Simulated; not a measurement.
Runs of the program on Ge2Mo. The structure is tetragonal, space group I4/mmm (No. 139). The conventional cell has a = 3.320 Å, b = 3.320 Å, c = 8.186 Å, α = 90.00°, β = 90.00°, γ = 90.00°. Mo (site symmetry 4/mmm) is surrounded by 10 Ge at 2.70 to 2.77 Å. Ge (site symmetry 4mm) has 5 Ge at 2.65 to 2.76 Å and 5 Mo at 2.70 to 2.77 Å as nearest neighbours. The cell comes from a database or a generator and needn't be the stable form of this composition.

| task | level | cell | k mesh | points for each segment of the path | mesh quality | gap on the mesh (eV) | pressure (GPa) | relaxed volume (Å³/atom) | largest force (eV/Å) |
| --- | --- | --- | --- | --- | --- | --- | --- | --- | --- |
| single point | PBE0 | as given | 8 × 8 × 8 | - | not flagged | none | (a) | - | 0.07 |
| relaxation of cell and atoms | HSE06 | relaxed | 6 × 6 × 6 | - | coarse | none | 0.0 | 14.83 | - |
| band structure | HSE06 | as given | 8 × 8 × 8 | 4 | not flagged | none | -2.6 | - | 0.07 |
| relaxation of cell and atoms | PBE0 | relaxed | 6 × 6 × 6 | - | coarse | none | 0.0 | 14.79 | - |

Alike in all rows: potentials or basis built-in PAW; no spin polarisation; cutoff (eV) 420; smearing fermi-dirac 0.05 eV.

Problem. Estimate the missing entries.

Solution. (a) -3.0.

Caveats: some runs use coarse meshes; the PAW data sets come from PBE, with cores solved anew for the run's functional, which leaves a small shift of forces and pressure; the thresholds are loose for stress (some runs); the plane-wave basis is chosen anew once the cell has moved, so the energies of steps on either side of that aren't comparable (some runs).

A k mesh can miss the band edges, and the runs leave out spin-orbit coupling on Ge, Mo.

A gap of «none» marks a metal or a gap under the smearing width.

Wall times with 3 atoms in the input: PBE0 single point, 76 s; HSE06 cell relaxation, 2.1 min; PBE0 cell relaxation, 2.3 min; HSE06 band structure, 3.7 min. They ran on one NVIDIA H100 GPU, with 2 threads of AMD EPYC 7R13 (Zen 3). The times give a sense of scale, and aren't a controlled comparison. The hosts were shared, so the times are rough. The program was a development build.
